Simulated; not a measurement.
Cell and atoms are relaxed with the symmetry kept. Start:

```
CELL_PARAMETERS angstrom
5.52624 0.00000 0.00000
0.00000 5.52624 0.00000
0.00000 0.00000 5.52624
ATOMIC_POSITIONS crystal
Rb 0.00000 0.00000 0.50000
Rb 0.00000 0.50000 0.00000
Rb 0.50000 0.00000 0.00000
Cl 0.50000 0.50000 0.50000
O 0.00000 0.00000 0.00000
```

Method: DFT PBE+D3(BJ), scalar-relativistic, plane waves, PAW.

Plane waves to 420 eV, a k mesh through Γ of 6×6×6 on the computed 5-atom cell and Gaussian smearing (0.02 eV); no spin polarisation.

Question: What does it relax to?

Answer: The volume falls by 1.66 Å³/atom to 32.09 Å³/atom, and the energy falls by 4.6 meV/atom. Final structure:
```cif
data_structure
_symmetry_space_group_name_H-M 'Pm-3m'
_symmetry_Int_Tables_number 221
_cell_length_a 5.4341
_cell_length_b 5.4341
_cell_length_c 5.4341
_cell_angle_alpha 90.000
_cell_angle_beta 90.000
_cell_angle_gamma 90.000
_cell_volume 160.47
loop_
_atom_site_label
_atom_site_type_symbol
_atom_site_symmetry_multiplicity
_atom_site_Wyckoff_symbol
_atom_site_fract_x
_atom_site_fract_y
_atom_site_fract_z
_atom_site_occupancy
Rb1 Rb 3 d 0.00000 0.00000 0.50000 1
Cl1 Cl 1 b 0.50000 0.50000 0.50000 1
O1 O 1 a 0.00000 0.00000 0.00000 1
```

Run time: the PBE+D3(BJ) cell relaxation behind this (5 atoms in its input) took 23 s of wall time on one thread (processor not recorded). The program was a development build.
